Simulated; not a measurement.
¹⁷O NMR of the central transition in SiO2

Cell: a computed structure from the Materials Project (it need not be an observed phase).

Space group Ama2 (No. 40); a = 8.2771, b = 8.8087, c = 4.9620 Å.

```
site  Wyckoff  site symmetry       x       y       z
  Si       8c              1  0.9373  0.1642  0.5045
  O5       4a            ..2  0.0000  0.0000  0.6034
  O6       8c              1  0.5433  0.7833  0.2486
  O7       4b            m..  0.2500  0.8438  0.4174
```

One atom of each set is listed; the run and its k-mesh use a cell of 12 atoms with edges of 8.28, 5.06, 5.06 Å.

The numbers come from a DFT calculation (r2SCAN, plane waves and PAW, scalar-relativistic, 500 eV cutoff, Γ-centred 3×6×6 k-points, Fermi–Dirac smearing 0.02 eV).

¹⁷O has I = 5/2 and Q = -25.58 mb (Pyykkö 2018); at 7.05 T its Larmor frequency is ν₀ = 40.7 MHz. Only the quadrupole interaction is simulated: positions count from each site's isotropic chemical shift, and J coupling is left out, as are shift anisotropy and dipolar coupling, which fast spinning averages.

Question: What does the ¹⁷O spectrum (fast magic-angle spinning) show for each site?

Answer: 

| site | first shell | C_Q (MHz) | η | P_Q (MHz) | δ_QIS (ppm) | breadth (kHz) |
| --- | --- | --- | --- | --- | --- | --- |
| O5 | 2 Si at 1.61 Å, angle 145° | -5.61 | 0.18 | 5.64 | -115 | 10.5 |
| O6 | 2 Si at 1.61 Å, angle 147° | -5.69 | 0.15 | 5.72 | -118 | 10.8 |
| O7 | 2 Si at 1.61 Å, angle 148° | -5.73 | 0.13 | 5.74 | -119 | 10.8 |

δ_QIS = −(ν_Q²/30ν₀²)[I(I+1) − 3/4](1 + η²/3) × 10⁶ ppm with ν_Q = 3|C_Q|/[2I(2I−1)]; it falls as 1/B₀² in ppm, and the breadth as 1/B₀ in kHz.

At O5, O6 and O7 V_zz runs parallel to the line that joins its two neighbours (within 1°) in each case.

Hardware: 1 thread of Arm Neoverse V2 (aarch64; 8 cores open to the job, memory cap 2.5 GiB, no GPU), a shared host with a load of 0.5 a core. Wall time 45 s, CPU time 45 s, peak memory 0.83 GiB.
